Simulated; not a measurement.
The system is BaGaGeH.

```xyz
4
Lattice="4.3344 0.0000 0.0000 -2.1672 3.7537 0.0000 0.0000 0.0000 5.1895" Properties=species:S:1:pos:R:3 pbc="T T T"
Ba    0.0000    0.0000    0.0000
Ge    0.0000    2.5025    2.3026
Ga    2.1672    1.2512    2.8189
H     2.1672    1.2512    4.5304
```

Base run:

```yaml
Program: an electronic-structure code
Functional: HSE06 form with a typed share of exact exchange
Potentials_or_basis: built-in PAW
Cutoff: "420 eV (not typed: the program's choice for these potentials)"
k_mesh: 4 × 4 × 3
Occupations: fermi-dirac, width 0.05 eV
Spin: no spin polarisation
```

Its results: band gap on the k mesh 1.00 eV, indirect (least direct gap 1.16 eV); pressure 0.5 GPa; largest force 0.088 eV/Å.

Task: After a change of settings the same cell gave: band gap on the k mesh 1.37 eV, indirect (least direct gap 1.55 eV); pressure 0.1 GPa; largest force 0.084 eV/Å. Which change was it?
A. screening (1/å) from 0.3 to 0.4
B. screening (1/å) from 0.3 to 0.1
C. screening (1/å) from 0.3 to 0.2
D. screening (1/å) from 0.3 to 0.6

Result: B.

Caveats: odd divisions of the mesh miss points on the zone boundary, where band edges often lie, so the gap on the mesh can be too wide; spin-orbit coupling is left out, which moves the levels of the heavy elements; the PAW data sets come from PBE, with cores solved anew for the run's functional, which leaves a small shift of forces and pressure; the thresholds are loose for stress.

Timing: 6 timed runs behind this (inputs of 4 atoms) needed 21 to 48 s of wall time each (median 22 s), on 2 threads of Intel Xeon Platinum 8259CL (Skylake/Cascade Lake) or Intel Xeon Platinum 8559C (Emerald Rapids). Launch command: `dft run input.yaml --threads 2 --pin off --max-ram 5632MiB --backend cpu --events-out ev --progress --plain --runs-dir out`. The hosts were shared, and the program was a development build.
